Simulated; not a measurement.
**How the vibrations of Ru change with volume**

All numbers below come from an electronic-structure code, DFT PBEsol, scalar-relativistic, plane waves, PAW. Settings: 420 eV plane-wave cutoff, Γ-centred 18×18×10 mesh, Fermi-Dirac smearing of 0.15 eV. No spin polarisation. Phonons by linear response, acoustic sum rule imposed.

The cell, relaxed at this level:
```cif
data_structure
_symmetry_space_group_name_H-M 'P6_3/mmc'
_symmetry_Int_Tables_number 194
_cell_length_a 2.6917
_cell_length_b 2.6917
_cell_length_c 4.2517
_cell_angle_alpha 90.000
_cell_angle_beta 90.000
_cell_angle_gamma 120.000
_cell_volume 26.68
loop_
_atom_site_label
_atom_site_type_symbol
_atom_site_symmetry_multiplicity
_atom_site_Wyckoff_symbol
_atom_site_fract_x
_atom_site_fract_y
_atom_site_fract_z
_atom_site_occupancy
Ru1 Ru 2 c 0.33333 0.66667 0.25000 1
```

In a metal, frequencies depend on the k mesh and the smearing, soft modes most.

Cells at 0.98 and 1.02 times the equilibrium volume were relaxed in shape and atoms as far as symmetry leaves them free; γ = −d ln ν / d ln V, modes matched by rank.

Question: Give the optical frequencies at Γ (cm⁻¹) at the three volumes and the mode Grüneisen parameters.

Answer:
| 0.98 V | V | 1.02 V | γ | degeneracy |
| --- | --- | --- | --- | --- |
| 206 | 200 | 194 | 1.49 | 2 |
| 277 | 262 | 247 | 2.80 | 1 |

Question: What pressures hold the two strained cells, and what bulk modulus follows?

Answer: 7.29 GPa at 0.98 V and -6.49 GPa at 1.02 V, so B = −dP/d ln V ≈ 344 GPa.

Cost: 6 runs of about 1.9 core-minutes in all, on AMD EPYC 9R45 (Zen 5) (shared hosts).